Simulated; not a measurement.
**Quadrupolar parameters in KNaSiF6**

The cell is an entry of the Crystallography Open Database (COD) whose atoms were relaxed with PBE, the cell held.

```xyz
36
Lattice="9.3246 0.0000 0.0000 0.0000 5.4992 0.0000 0.0000 0.0000 9.7892" Properties=species:S:1:pos:R:3 pbc="T T T"
K     4.8525    1.3748    1.7205
K     9.1344    4.1244    6.6151
K     0.1902    1.3748    3.1741
K     4.4721    4.1244    8.0687
Na    3.4743    1.3748    5.4108
Na    1.1880    4.1244    0.5162
Na    8.1366    1.3748    9.2730
Na    5.8503    4.1244    4.3784
Si    2.1534    1.3748    9.0158
Si    2.5089    4.1244    4.1212
Si    6.8157    1.3748    5.6680
Si    7.1712    4.1244    0.7734
F     3.0520    2.5912    9.8252
F     1.6103    2.9080    4.9306
F     7.7143    0.1584    4.8586
F     6.2726    5.3408   -0.0360
F     6.2726    2.9080   -0.0360
F     7.7143    2.5912    4.8586
F     1.6103    5.3408    4.9306
F     3.0520    0.1584    9.8252
F     1.2188    0.1569    8.2797
F     3.4435    5.3423    3.3851
F     5.8811    2.5927    6.4041
F     8.1058    2.9065    1.5095
F     8.1058    5.3423    1.5095
F     5.8811    0.1569    6.4041
F     3.4435    2.9065    3.3851
F     1.2188    2.5927    8.2797
F     1.0272    1.3748    0.5490
F     3.6351    4.1244    5.4436
F     5.6895    1.3748    4.3456
F     8.2974    4.1244    9.2402
F     3.2625    1.3748    7.7199
F     1.3998    4.1244    2.8253
F     7.9248    1.3748    6.9639
F     6.0621    4.1244    2.0693
```

Sites (sets of like atoms) are named by element and the number of their first atom in this list.

Method: Kohn–Sham DFT, PBE, plane waves and PAW, scalar-relativistic, 420 eV cutoff, Γ-centred 3×5×3 k-points, Fermi–Dirac smearing 0.02 eV.

C_Q = eQV_zz/h, which is 24.18 MHz for Q = 1 b and V_zz = 10²¹ V/m²; η = (V_xx − V_yy)/V_zz. Directions are in the Cartesian axes of the cell vectors above, for the atom listed; none is given where the gradient is under 0.02 or η is above 0.95.

```json
{"site": "K", "first atom": "1", "first shell": "9 F at 2.67–3.02 Å", "V_zz (10²¹ V/m²)": "-1.14", "η": "0.75", "direction of V_zz (x, y, z)": "-0.34 0.00 0.94"}
{"site": "Na", "first atom": "5", "first shell": "10 F at 2.32–2.87 Å", "V_zz (10²¹ V/m²)": "-0.51", "η": "0.70", "direction of V_zz (x, y, z)": "-0.39 0.00 0.92"}
{"site": "Si", "first atom": "9", "first shell": "6 F at 1.70–1.74 Å", "V_zz (10²¹ V/m²)": "0.45", "η": "0.52", "direction of V_zz (x, y, z)": "-0.60 0.00 0.80"}
{"site": "F13", "first atom": "13", "first shell": "1 Si at 1.72 Å; also 1 Na at 2.46 Å, 2 K at 2.73–2.75 Å", "V_zz (10²¹ V/m²)": "11.31", "η": "0.09", "direction of V_zz (x, y, z)": "0.51 0.72 0.47"}
{"site": "F21", "first atom": "21", "first shell": "1 Si at 1.70 Å; also 2 Na at 2.54–2.87 Å, 1 K at 2.67 Å", "V_zz (10²¹ V/m²)": "11.69", "η": "0.01", "direction of V_zz (x, y, z)": "0.55 0.72 0.42"}
{"site": "F29", "first atom": "29", "first shell": "1 Si at 1.74 Å; also 3 Na at 2.46–2.75 Å, 1 K at 2.76 Å", "V_zz (10²¹ V/m²)": "10.94", "η": "0.05", "direction of V_zz (x, y, z)": "-0.65 0.00 0.76"}
{"site": "F33", "first atom": "33", "first shell": "1 Si at 1.71 Å; also 1 Na at 2.32 Å, 2 K at 3.02 Å", "V_zz (10²¹ V/m²)": "12.14", "η": "0.06", "direction of V_zz (x, y, z)": "-0.62 0.00 0.79"}
```

At F13, F21, F29 and F33 V_zz points along its bond to Si (within 3°) in each case.

The relaxation (9 steps) took 8.8 min of wall time (8.8 min of CPU time) and 1.3 GiB at its peak, on 1 thread of Arm Neoverse V1 (aarch64; 8 cores open to the job, memory cap 3.0 GiB, no GPU), a shared host with a load of 0.3 a core.
